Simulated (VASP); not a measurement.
# AlP (F-43m) in VASP: further runs, part 2 of 2

VASP 6.6.1. The steps go on from the part before.

## (4) Band structure, PBE0

POSCAR reads:

```
AlP                                     
1.0
    0.0000000000      2.7528708547      2.7528708547
    2.7528708547      0.0000000000      2.7528708547
    2.7528708547      2.7528708547      0.0000000000
  Al              P             
     1     1
Direct
     0.0000000000000000    0.0000000000000000    0.0000000000000000
     0.2500000000000000    0.2500000000000000    0.2500000000000000
```

INCAR.step1 reads:

```
SYSTEM = AlP
  ALGO = Normal
  EDIFF = 1E-5
  ENCUT = 450
  GGA = PE
  ISIF = 2
  ISMEAR = 0
  KPAR = 2
  LASPH = .True.
  LCHARG = .False.
  LREAL = .False.
  LWAVE = .True.
  NELM = 120
  PREC = Accurate
  SIGMA = 0.02
```

INCAR.step2 reads:

```
SYSTEM = AlP
  AEXX = 0.25
  ALGO = Normal
  EDIFF = 1E-6
  ENCUT = 450
  GGA = PE
  HFRCUT = -1
  ISIF = 2
  ISMEAR = 0
  ISTART = 1
  KPAR = 2
  LASPH = .True.
  LCHARG = .False.
  LHFCALC = .True.
  LREAL = .False.
  LWAVE = .False.
  NELM = 120
  PREC = Accurate
  PRECFOCK = Fast
  SIGMA = 0.02
```

KPOINTS reads:

```
k-points
0
Gamma
  8 8 8
  0 0 0
```

KPOINTS_OPT reads:

```
path GXWKGLUWLK,UX
12
line-mode
reciprocal
 0.0000000000  0.0000000000  0.0000000000  G
 0.5000000000  0.0000000000  0.5000000000  X

 0.5000000000  0.0000000000  0.5000000000  X
 0.5000000000  0.2500000000  0.7500000000  W

 0.5000000000  0.2500000000  0.7500000000  W
 0.3750000000  0.3750000000  0.7500000000  K

 0.3750000000  0.3750000000  0.7500000000  K
 0.0000000000  0.0000000000  0.0000000000  G

 0.0000000000  0.0000000000  0.0000000000  G
 0.5000000000  0.5000000000  0.5000000000  L

 0.5000000000  0.5000000000  0.5000000000  L
 0.6250000000  0.2500000000  0.6250000000  U

 0.6250000000  0.2500000000  0.6250000000  U
 0.5000000000  0.2500000000  0.7500000000  W

 0.5000000000  0.2500000000  0.7500000000  W
 0.5000000000  0.5000000000  0.5000000000  L

 0.5000000000  0.5000000000  0.5000000000  L
 0.3750000000  0.3750000000  0.7500000000  K

 0.6250000000  0.2500000000  0.6250000000  U
 0.5000000000  0.0000000000  0.5000000000  X
```

Command:

```
$ cat potpaw_PBE.64/Al/POTCAR potpaw_PBE.64/P/POTCAR > POTCAR
$ cp INCAR.step1 INCAR
$ mpirun -np 2 vasp_std > vasp.out
$ cp INCAR.step2 INCAR
$ mpirun -np 2 vasp_std > vasp.out
```

It took 12 min on 2 MPI ranks of Intel Xeon Platinum 8488C (Sapphire Rapids), shared host; peak memory 0.28 GiB.

The run converged. Its results:

| Item | Value |
| --- | --- |
| Free energy | -12.8948 eV |
| Pressure | -1.8 GPa |
| Band gap on the k mesh | 2.99 eV, indirect (least direct gap 4.66 eV) |
| Band gap along the path | 2.99 eV, indirect (least direct gap 4.66 eV) |

Levels at the corners of the path, in eV from the valence-band top:
```tsv
point	band 1	band 2	band 3	band 4	band 5	band 6	band 7	band 8
Γ	-12.71	0.00	0.00	0.00	4.66	6.16	6.16	6.16
X	-10.19	-5.86	-2.29	-2.29	2.99	3.92	13.00	13.00
X	-10.19	-5.86	-2.29	-2.29	2.99	3.92	13.00	13.00
W	-10.14	-5.44	-3.43	-3.02	5.87	7.64	7.79	8.08
W	-10.14	-5.44	-3.43	-3.02	5.87	7.64	7.79	8.08
K	-10.23	-5.55	-3.70	-1.89	3.89	6.72	10.31	10.55
K	-10.23	-5.55	-3.70	-1.89	3.89	6.72	10.31	10.55
Γ	-12.71	0.00	0.00	0.00	4.66	6.16	6.16	6.16
Γ	-12.71	0.00	0.00	0.00	4.66	6.16	6.16	6.16
L	-10.91	-6.07	-0.84	-0.84	4.22	6.45	6.45	9.94
L	-10.91	-6.07	-0.84	-0.84	4.22	6.45	6.45	9.94
U	-10.23	-5.55	-3.70	-1.89	3.89	6.72	10.31	10.55
U	-10.23	-5.55	-3.70	-1.89	3.89	6.72	10.31	10.55
W	-10.14	-5.44	-3.43	-3.02	5.87	7.64	7.79	8.08
W	-10.14	-5.44	-3.43	-3.02	5.87	7.64	7.79	8.08
L	-10.91	-6.07	-0.84	-0.84	4.22	6.45	6.45	9.94
L	-10.91	-6.07	-0.84	-0.84	4.22	6.45	6.45	9.94
K	-10.23	-5.55	-3.70	-1.89	3.89	6.72	10.31	10.55
U	-10.23	-5.55	-3.70	-1.89	3.89	6.72	10.31	10.55
X	-10.19	-5.86	-2.29	-2.29	2.99	3.92	13.00	13.03
```

Caveat: the PAW data sets were made with another functional, which shifts forces and pressure a little.

## (5) Band structure, PBE

POSCAR is that of step 4.

INCAR.step1 reads:

```
SYSTEM = AlP
  ALGO = Normal
  EDIFF = 1E-6
  ENCUT = 300
  GGA = PE
  ISIF = 2
  ISMEAR = 0
  KPAR = 2
  LASPH = .True.
  LCHARG = .True.
  LREAL = .False.
  LWAVE = .False.
  NELM = 120
  PREC = Accurate
  SIGMA = 0.02
```

KPOINTS.step1 reads:

```
k-points
0
Gamma
  10 10 10
  0 0 0
```

INCAR.step2 reads:

```
SYSTEM = AlP
  ALGO = Normal
  EDIFF = 1E-6
  ENCUT = 300
  GGA = PE
  ICHARG = 11
  ISIF = 2
  ISMEAR = 0
  KPAR = 2
  LASPH = .True.
  LCHARG = .False.
  LREAL = .False.
  LWAVE = .False.
  NELM = 120
  PREC = Accurate
  SIGMA = 0.05
```

KPOINTS.step2 reads:

```
path GXWKGLUWLK,UX
20
line-mode
reciprocal
 0.0000000000  0.0000000000  0.0000000000  G
 0.5000000000  0.0000000000  0.5000000000  X

 0.5000000000  0.0000000000  0.5000000000  X
 0.5000000000  0.2500000000  0.7500000000  W

 0.5000000000  0.2500000000  0.7500000000  W
 0.3750000000  0.3750000000  0.7500000000  K

 0.3750000000  0.3750000000  0.7500000000  K
 0.0000000000  0.0000000000  0.0000000000  G

 0.0000000000  0.0000000000  0.0000000000  G
 0.5000000000  0.5000000000  0.5000000000  L

 0.5000000000  0.5000000000  0.5000000000  L
 0.6250000000  0.2500000000  0.6250000000  U

 0.6250000000  0.2500000000  0.6250000000  U
 0.5000000000  0.2500000000  0.7500000000  W

 0.5000000000  0.2500000000  0.7500000000  W
 0.5000000000  0.5000000000  0.5000000000  L

 0.5000000000  0.5000000000  0.5000000000  L
 0.3750000000  0.3750000000  0.7500000000  K

 0.6250000000  0.2500000000  0.6250000000  U
 0.5000000000  0.0000000000  0.5000000000  X
```

Command:

```
$ cat potpaw_PBE.64/Al/POTCAR potpaw_PBE.64/P/POTCAR > POTCAR
$ cp INCAR.step1 INCAR
$ cp KPOINTS.step1 KPOINTS
$ mpirun -np 2 vasp_std > vasp.out
$ cp INCAR.step2 INCAR
$ cp KPOINTS.step2 KPOINTS
$ mpirun -np 2 vasp_std > vasp.out
```

Run time: 7.7 s. Hardware: 2 MPI ranks of Intel Xeon Platinum 8488C (Sapphire Rapids), shared host; peak memory 0.14 GiB.

It converged, with:

```yaml
Band_gap_on_the_k_mesh: 1.63 eV, indirect (least direct gap 3.09 eV)
Band_gap_along_the_path: 1.63 eV, indirect (least direct gap 3.09 eV)
```

Levels at the corners of the path, in eV from the valence-band top:
```
point  band 1  band 2  band 3  band 4  band 5  band 6  band 7  band 8
    Γ  -11.36    0.00    0.00    0.00    3.09    4.53    4.53    4.53
    X   -9.11   -5.22   -2.05   -2.05    1.63    2.48   10.86   10.86
    X   -9.11   -5.22   -2.05   -2.05    1.63    2.48   10.86   10.86
    W   -9.06   -4.86   -3.08   -2.73    4.33    5.82    6.14    6.30
    W   -9.06   -4.86   -3.08   -2.73    4.33    5.82    6.14    6.30
    K   -9.14   -4.95   -3.32   -1.69    2.46    5.08    8.37    8.62
    K   -9.14   -4.95   -3.32   -1.69    2.46    5.08    8.37    8.62
    Γ  -11.36    0.00    0.00    0.00    3.09    4.53    4.53    4.53
    Γ  -11.36    0.00    0.00    0.00    3.09    4.53    4.53    4.53
    L   -9.75   -5.42   -0.75   -0.75    2.72    4.82    4.82    8.21
    L   -9.75   -5.42   -0.75   -0.75    2.72    4.82    4.82    8.21
    U   -9.14   -4.95   -3.32   -1.69    2.46    5.08    8.37    8.62
    U   -9.14   -4.95   -3.32   -1.69    2.46    5.08    8.37    8.62
    W   -9.06   -4.86   -3.08   -2.73    4.33    5.82    6.14    6.30
    W   -9.06   -4.86   -3.08   -2.73    4.33    5.82    6.14    6.30
    L   -9.75   -5.42   -0.75   -0.75    2.72    4.82    4.82    8.21
    L   -9.75   -5.42   -0.75   -0.75    2.72    4.82    4.82    8.21
    K   -9.14   -4.95   -3.32   -1.69    2.46    5.08    8.37    8.62
    U   -9.14   -4.95   -3.32   -1.69    2.46    5.08    8.37    8.62
    X   -9.11   -5.22   -2.05   -2.05    1.63    2.48   10.86   10.86
```

Caveat: the cutoff is under 1.25 times the usual one of these potentials, so pressure, stress and relaxed cells hold a basis-set (Pulay) error; the log is that of the step along the path at fixed density, whose energy, stress, charges and moments have no meaning.

## (6) Band structure, PBE

POSCAR is that of step 5.

Changes to INCAR.step1 since step 5:

```diff
@@ -3,3 +3,3 @@
   EDIFF = 1E-6
-  ENCUT = 300
+  ENCUT = 600
   GGA = PE
```

KPOINTS.step1 is that of step 5.

Changes to INCAR.step2 since step 5:

```diff
@@ -3,3 +3,3 @@
   EDIFF = 1E-6
-  ENCUT = 300
+  ENCUT = 600
   GGA = PE
```

KPOINTS.step2 is that of step 5.

Potentials or basis: VASP PAW PBE potentials, release 64 (Al, P).

Command:

```
$ cat potpaw_PBE.64/Al/POTCAR potpaw_PBE.64/P/POTCAR > POTCAR
$ cp INCAR.step1 INCAR
$ cp KPOINTS.step1 KPOINTS
$ mpirun -np 2 vasp_std > vasp.out
$ cp INCAR.step2 INCAR
$ cp KPOINTS.step2 KPOINTS
$ mpirun -np 2 vasp_std > vasp.out
```

OUTCAR:

```text
SYSTEM = AlP
   EDIFF = 1E-6
   ENCUT = 600
   GGA = PE
   ICHARG = 11
   ISIF = 2
   ISMEAR = 0
   LASPH = .True.
   LREAL = .False.
   NELM = 120
   PREC = Accurate

 ion  position               nearest neighbor table
   1  0.000  0.000  0.000-   2 2.38   2 2.38   2 2.38   2 2.38
   2  0.250  0.250  0.250-   1 2.38   1 2.38   1 2.38   1 2.38

  LATTYP: Found a face centered cubic cell.
 ALAT       =     5.5057417094

  Lattice vectors:

[... 442 lines left out ...]
      8      15.0879      0.00000

 [... further k-points ...]

------------------------ aborting loop because EDIFF is reached ----------------------------------------

  FORCE on cell =-STRESS in cart. coord.  units (eV):
  Direction    XX          YY          ZZ          XY          YZ          ZX
  --------------------------------------------------------------------------------------
  -------------------------------------------------------------------------------------
  Total       -0.2530138     -0.2530138     -0.2530138     -0.0000000     -0.0000000     -0.0000000
  in kB       -9.7155473     -9.7155473     -9.7155473     -0.0000000     -0.0000000     -0.0000000
  external PRESSURE =      -9.7155473 kB  Pullay stress =       0.0000000 kB

 VOLUME and BASIS-vectors are now :
 -----------------------------------------------------------------------------
  energy-cutoff  :      600.00
  volume of cell :       41.72
      direct lattice vectors                 reciprocal lattice vectors
     0.000000000  2.752870855  2.752870855    -0.181628571  0.181628571  0.181628571
     2.752870855  0.000000000  2.752870855     0.181628571 -0.181628571  0.181628571
     2.752870855  2.752870855  0.000000000     0.181628571  0.181628571 -0.181628571

 POSITION                                       TOTAL-FORCE (eV/Angst)
 -----------------------------------------------------------------------------------
      0.00000      0.00000      0.00000        -0.000000     -0.000000     -0.000000
      1.37644      1.37644      1.37644         0.000000      0.000000      0.000000
 -----------------------------------------------------------------------------------
    total drift:                               -0.000000     -0.000000     -0.000000

  FREE ENERGIE OF THE ION-ELECTRON SYSTEM (eV)
  ---------------------------------------------------
  free  energy   TOTEN  =       -10.6299773966 eV

  energy  without entropy=      -10.6299773966  energy(sigma->0) =      -10.62997740
```

OSZICAR.step1:

```text
N       E                     dE             d eps       ncg     rms          rms(c)
DAV:   1     0.143492855893E+02    0.14349E+02   -0.33915E+03   760   0.855E+02
DAV:   2    -0.100410799971E+02   -0.24390E+02   -0.23954E+02  1008   0.956E+01
DAV:   3    -0.107163787793E+02   -0.67530E+00   -0.67530E+00  1000   0.206E+01
DAV:   4    -0.107195813886E+02   -0.32026E-02   -0.32026E-02  1200   0.158E+00
DAV:   5    -0.107195862293E+02   -0.48408E-05   -0.48406E-05  1056   0.561E-02    0.440E+00
DAV:   6    -0.104178933099E+02    0.30169E+00   -0.74588E-01   792   0.400E+00    0.283E+00
DAV:   7    -0.103774001388E+02    0.40493E-01   -0.22534E-01   968   0.240E+00    0.142E+00
DAV:   8    -0.103777368642E+02   -0.33673E-03   -0.14627E-02   864   0.799E-01    0.230E-01
DAV:   9    -0.103777425662E+02   -0.57020E-05   -0.48133E-04  1120   0.168E-01    0.109E-01
DAV:  10    -0.103779267724E+02   -0.18421E-03   -0.27981E-04   792   0.120E-01    0.192E-02
DAV:  11    -0.103779265871E+02    0.18530E-06   -0.25816E-05  1120   0.264E-02    0.685E-03
DAV:  12    -0.103779280510E+02   -0.14640E-05   -0.22248E-06   896   0.122E-02    0.259E-03
DAV:  13    -0.103779282588E+02   -0.20780E-06   -0.44744E-07   456   0.372E-03
   1 F= -.10377928E+02 E0= -.10377928E+02  d E =-.110025E-11
```

Run time: 23 s. Hardware: 2 MPI ranks of Intel Xeon Platinum 8488C (Sapphire Rapids), shared host; peak memory 0.22 GiB.

Results:

| Property | Result |
| --- | --- |
| Band gap on the k mesh | 1.63 eV, indirect (least direct gap 3.09 eV) |
| Band gap along the path | 1.63 eV, indirect (least direct gap 3.09 eV) |

Levels at the corners of the path, in eV from the valence-band top:
```csv
point,band 2,band 3,band 4,band 5,band 6,band 7
Γ,0.00,0.00,0.00,3.09,4.53,4.53
X,-5.22,-2.05,-2.05,1.63,2.47,10.86
X,-5.22,-2.05,-2.05,1.63,2.47,10.86
W,-4.86,-3.08,-2.73,4.32,5.82,6.13
W,-4.86,-3.08,-2.73,4.32,5.82,6.13
K,-4.95,-3.32,-1.69,2.46,5.07,8.37
K,-4.95,-3.32,-1.69,2.46,5.07,8.37
Γ,0.00,0.00,0.00,3.09,4.53,4.53
Γ,0.00,0.00,0.00,3.09,4.53,4.53
L,-5.42,-0.75,-0.75,2.72,4.81,4.81
L,-5.42,-0.75,-0.75,2.72,4.81,4.81
U,-4.95,-3.32,-1.69,2.46,5.07,8.37
U,-4.95,-3.32,-1.69,2.46,5.07,8.37
W,-4.86,-3.08,-2.73,4.32,5.82,6.13
W,-4.86,-3.08,-2.73,4.32,5.82,6.13
L,-5.42,-0.75,-0.75,2.72,4.81,4.81
L,-5.42,-0.75,-0.75,2.72,4.81,4.81
K,-4.95,-3.32,-1.69,2.46,5.07,8.37
U,-4.95,-3.32,-1.69,2.46,5.07,8.37
X,-5.22,-2.05,-2.05,1.63,2.47,10.86
```

Caveat: the log is that of the step along the path at fixed density, whose energy, stress, charges and moments have no meaning.

## (7) Summary

```tsv
level	k mesh	cutoff (eV)	grid for exact exchange (PRECFOCK)	screening parameter	exchange at q = 0	gap on the mesh (eV)	pressure (GPa)
r2SCAN	10 × 10 × 10	450	-	-	-	1.96	-1.6
HSE06	8 × 8 × 8	450	Fast	0.2 1/A	-	2.33	-1.7
PBE0	8 × 8 × 8	450	Fast	-	truncated	2.99	-1.8
PBE	10 × 10 × 10	300	-	-	-	1.63	-
PBE	10 × 10 × 10	600	-	-	-	1.63	-
```

Alike in all rows: task band structure; potentials or basis VASP PAW PBE potentials, release 64 (Al, P); no spin polarisation; cell as given; smearing gaussian 0.02 eV.

On the cell as given the gap runs from 1.63 eV (PBE) to 2.99 eV (PBE0); the meshes differ, which moves gaps too.

Caveats: the PAW data sets were made with another functional, which shifts forces and pressure a little (some runs); the cutoff is under 1.25 times the usual one of these potentials, so pressure, stress and relaxed cells hold a basis-set (Pulay) error (some runs).

Total energies depend on the potentials used, so only differences within one code and one set of settings carry meaning.

## (8) Against experiment

Step 2. Against the measured gap of AlP, 2.505 eV (indirect; 4.2 K; a printed reference work, data compilation), the calculated 1.96 eV is off by -0.55 eV. The value is that of r2SCAN, without temperature or zero-point motion. The cell is a database's relaxed one, not the measured one, which moves gaps too.

Step 3. Against the measured gap of AlP, 2.505 eV (indirect; 4.2 K; a printed reference work, data compilation), the calculated 2.33 eV is off by -0.17 eV. The value is that of HSE06, without temperature or zero-point motion. The cell is a database's relaxed one, not the measured one, which moves gaps too.

Step 4. Against the measured gap of AlP, 2.505 eV (indirect; 4.2 K; a printed reference work, data compilation), the calculated 2.99 eV is off by +0.48 eV. The value is that of PBE0, without temperature or zero-point motion. The cell is a database's relaxed one, not the measured one, which moves gaps too.

Step 5. A measured gap of AlP is 2.505 eV (indirect; 4.2 K; a printed reference work, data compilation); the calculated 1.63 eV misses it by -0.87 eV. The value is that of PBE, without temperature or zero-point motion. Semilocal functionals fall short of measured gaps as a rule. The cell is a database's relaxed one, not the measured one, which moves gaps too.

Step 6. Measured gap of AlP: 2.505 eV (indirect; 4.2 K; a printed reference work, data compilation). This calculation gives 1.63 eV (-0.88 eV). The value is that of PBE, without temperature or zero-point motion. Semilocal functionals fall short of measured gaps as a rule. The cell is a database's relaxed one, not the measured one, which moves gaps too.
